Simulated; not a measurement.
## Calculated with an electronic-structure code: CaCuSb, relaxation

Run with:

```bash
dft run input.yaml --threads 2 --pin off --max-ram 3584MiB --backend cpu --events-out ev --progress --plain --runs-dir out
```

Input:

```yaml
crystal:
  lattice:
    - [4.491604, 0.0, 0.0]
    - [-2.245802, 3.889844, 0.0]
    - [0.0, 0.0, 8.220311]
  atoms:
    - { symbol: Ca, position: [0.0, 0.0, 0.0] }
    - { symbol: Ca, position: [0.0, 0.0, 0.5] }
    - { symbol: Sb, position: [0.3333, 0.6667, 0.75] }
    - { symbol: Sb, position: [0.6666, 0.3333, 0.25] }
    - { symbol: Cu, position: [0.3333, 0.6667, 0.25] }
    - { symbol: Cu, position: [0.6666, 0.3333, 0.75] }
  symmetry: { tolerance: 0.0003 }
kpoints:
  mp_grid: { grid: [9, 9, 4], shift: [0, 0, 0] }
magnetization:
  spin_polarized: false
scf:
  occupations: { method: fermi_dirac }
  lower_state_search: "off"
hamiltonian:
  pseudopotentials: { kind: paw }
  xc: pbe
basis:
  ecutwfc: 420
  fft_grid_basis: typed
relax:
  max_steps: 80
  cell: { p_target: 5.0 }
output:
  forces: true
  stress: true
  eigenvalues: true
  bader: true
  populations: true
  elf: true
  write_potential: true
  volumetric_format: npy
  dos:
    e_range: [-12, 8]
    de: 0.05
    projected: { site_lists: { Ca: [Ca], Cu: [Cu], Sb: [Sb] } }
  write_density: true
checkpoint:
  read: saved_state
```

Origin of the cell: a database entry, scaled a little.

The smearing width isn't typed, so it takes its default of 0.1 eV.

The saved state is a converged single point of the same cell.

Steps («new basis» is an SCF on plane waves selected anew at the same cell):

```json
{"step": "1", "ΔH (meV/atom)": "0.0", "max force component (eV/Å)": "0.000", "P (GPa)": "-0.63", "volume (Å³)": "143.62", "SCF iterations": "6", "step was": "accepted"}
{"step": "2", "ΔH (meV/atom)": "-38.6", "max force component (eV/Å)": "0.000", "P (GPa)": "6.56", "volume (Å³)": "128.51", "SCF iterations": "7", "step was": "accepted"}
{"step": "3", "ΔH (meV/atom)": "-41.1", "max force component (eV/Å)": "0.000", "P (GPa)": "4.85", "volume (Å³)": "130.72", "SCF iterations": "6", "step was": "accepted"}
{"step": "4", "ΔH (meV/atom)": "-41.2", "max force component (eV/Å)": "0.000", "P (GPa)": "4.99", "volume (Å³)": "130.30", "SCF iterations": "6", "step was": "accepted"}
{"step": "5", "ΔH (meV/atom)": "-40.6", "max force component (eV/Å)": "0.000", "P (GPa)": "4.99", "volume (Å³)": "130.30", "SCF iterations": "6", "step was": "new basis"}
```

Before:

Space group P6_3/mmc (No. 194); the run's cell has a = 4.492 Å, b = 4.492 Å, c = 8.220 Å, α = 90.00°, β = 90.00°, γ = 120.00°. Shortest distances: Cu–Sb 2.59 Å, Ca–Cu 3.31 Å, Ca–Sb 3.31 Å.

After:

Space group P6_3/mmc (No. 194); the run's cell has a = 4.401 Å, b = 4.401 Å, c = 7.769 Å, α = 90.00°, β = 90.00°, γ = 120.00°. Shortest distances: Cu–Sb 2.54 Å, Ca–Sb 3.20 Å, Ca–Cu 3.20 Å.

```
CELL_PARAMETERS angstrom
4.40072 0.00000 0.00000
-2.20036 3.81113 0.00000
0.00000 0.00000 7.76902
ATOMIC_POSITIONS crystal
Ca 0.00000 0.00000 0.00000
Ca 0.00000 0.00000 0.50000
Sb 0.33333 0.66667 0.75000
Sb 0.66667 0.33333 0.25000
Cu 0.33333 0.66667 0.25000
Cu 0.66667 0.33333 0.75000
```

```yaml
Enthalpy_lowered_by: 40.6 meV/atom
Volume_change: -9.28 %
Final_pressure: 4.99 GPa
Relaxation_steps_listed: 5
Gap_on_the_mesh: none (metal)
```

Caveats: no moments, though an odd count or open d shells may carry them; no spin-orbit coupling, though heavy elements are present; the relaxation held the start's symmetry, so the end may be a saddle point.

Time: 2.1 min on 2 threads of Arm Neoverse N1 (shared host), peak memory 0.63 GiB, from a saved density.
